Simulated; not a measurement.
# Deforming MgSe

```yaml
crystal:
  lattice:
    - [4.22147, 0.00000, 0.00000]
    - [-2.11073, 3.65590, 0.00000]
    - [0.00000, 0.00000, 6.81672]
  atoms:
    - { symbol: Mg, position: [0.66667, 0.33333, 0.49831] }
    - { symbol: Mg, position: [0.33333, 0.66667, 0.99831] }
    - { symbol: Se, position: [0.66667, 0.33333, 0.87669] }
    - { symbol: Se, position: [0.33333, 0.66667, 0.37669] }
```

Atoms are numbered in the order listed.

Structure from Materials Project entry mp-1018040 (possibly hypothetical), not relaxed further.

All numbers below come from DFT, PBEsol, all-electron PAW with datasets made for the crystal, scalar-relativistic.

The runs use a Γ-centred 7×7×4 k mesh, Fermi–Dirac smearing of 0.01 eV, cutoff 160 eV (chosen by the program for this cell), no spin polarisation.

The unchanged cell is at -0.27 GPa.

Semilocal functionals give too small gaps.

x, y and z are the Cartesian axes of the cell as listed; fractional coordinates follow a strain, and an engineering shear is twice the off-diagonal strain component.

Vzz stands for the principal value of largest size of the field-gradient tensor, whatever its axis.

Q: With this change (equal xy, yz and zx engineering shear strains of -2 %), what becomes of the energy and stress and forces and field gradients and gap?

A: Energy change +2 meV/atom; stress change (xx, yy, zz, yz, xz, xy) 0.04, 0.03, 0.01, 0.41, 0.41, 0.64 GPa, compression positive; change of the force on Se3 (-0.188, -0.075, -0.008) eV/Å; Vzz in 10²¹ V/m²: Mg1 0.08 → 0.19 (η = 0.59), Mg2 0.08 → -0.26 (η = 0.46), Se3 -0.08 → -1.27 (η = 0.17), Se4 -0.08 → -1.23 (η = 0.13); gap on the k mesh 2.52 → 2.48 eV.

With equal xy, yz and zx engineering shear strains of +1 %: energy change under 1 meV/atom; stress change (xx, yy, zz, yz, xz, xy) 0.01, 0.01, 0.00, -0.20, -0.20, -0.32 GPa, compression positive; change of the force on Se3 (0.086, 0.032, -0.002) eV/Å; Vzz in 10²¹ V/m²: Mg1 0.08 → -0.11 (η = 0.73), Mg2 0.08 → -0.15 (η = 0.53), Se3 -0.08 → 0.63 (η = 0.04), Se4 -0.08 → 0.63 (η = 0.09); gap on the k mesh 2.52 → 2.51 eV.

Q: With this change (equal xy, yz and zx engineering shear strains of +3 %), what becomes of the energy and stress and forces and field gradients and gap?

A: Energy change +5 meV/atom; stress change (xx, yy, zz, yz, xz, xy) 0.09, 0.07, 0.03, -0.61, -0.61, -0.95 GPa, compression positive; change of the force on Se3 (0.247, 0.084, -0.018) eV/Å; Vzz in 10²¹ V/m²: Mg1 0.08 → -0.29 (η = 0.14), Mg2 0.08 → -0.37 (η = 0.72), Se3 -0.08 → 1.86 (η = 0.08), Se4 -0.08 → 1.90 (η = 0.01); gap on the k mesh 2.52 → 2.47 eV.

Q: With this change (equal xy, yz and zx engineering shear strains of -3 %), what becomes of the energy and stress and forces and field gradients and gap?

A: Energy change +5 meV/atom; stress change (xx, yy, zz, yz, xz, xy) 0.10, 0.06, 0.03, 0.62, 0.62, 0.97 GPa, compression positive; change of the force on Se3 (-0.290, -0.118, -0.019) eV/Å; Vzz in 10²¹ V/m²: Mg1 0.08 → 0.28 (η = 0.50), Mg2 0.08 → -0.38 (η = 0.56), Se3 -0.08 → -1.92 (η = 0.15), Se4 -0.08 → -1.83 (η = 0.12); gap on the k mesh 2.52 → 2.44 eV.

With equal xy, yz and zx engineering shear strains of -1 %: energy change under 1 meV/atom; stress change (xx, yy, zz, yz, xz, xy) 0.01, 0.01, 0.00, 0.21, 0.21, 0.32 GPa, compression positive; change of the force on Se3 (-0.091, -0.035, -0.002) eV/Å; Vzz in 10²¹ V/m²: Mg1 0.08 → 0.11 (η = 0.68), Mg2 0.08 → -0.15 (η = 0.40), Se3 -0.08 → -0.63 (η = 0.23), Se4 -0.08 → -0.62 (η = 0.18); gap on the k mesh 2.52 → 2.51 eV.

With equal xy, yz and zx engineering shear strains of +2 %: energy change +2 meV/atom; stress change (xx, yy, zz, yz, xz, xy) 0.04, 0.03, 0.01, -0.41, -0.41, -0.63 GPa, compression positive; change of the force on Se3 (0.169, 0.059, -0.008) eV/Å; Vzz in 10²¹ V/m²: Mg1 0.08 → -0.20 (η = 0.29), Mg2 0.08 → -0.26 (η = 0.62), Se3 -0.08 → 1.25 (η = 0.05), Se4 -0.08 → 1.26 (η = 0.03); gap on the k mesh 2.52 → 2.49 eV.

Run times: 7 timed runs behind this (inputs of 4 atoms) needed 21 to 30 s of wall time each (median 22 s), on one thread of Arm Neoverse V1 or Arm Neoverse V2. Launch command: `dft run input.yaml --threads 1 --pin off --max-ram 6144MiB --backend cpu --events-out ev --progress --plain --runs-dir out`. The hosts were shared, so the times are rough. The program was a development build.
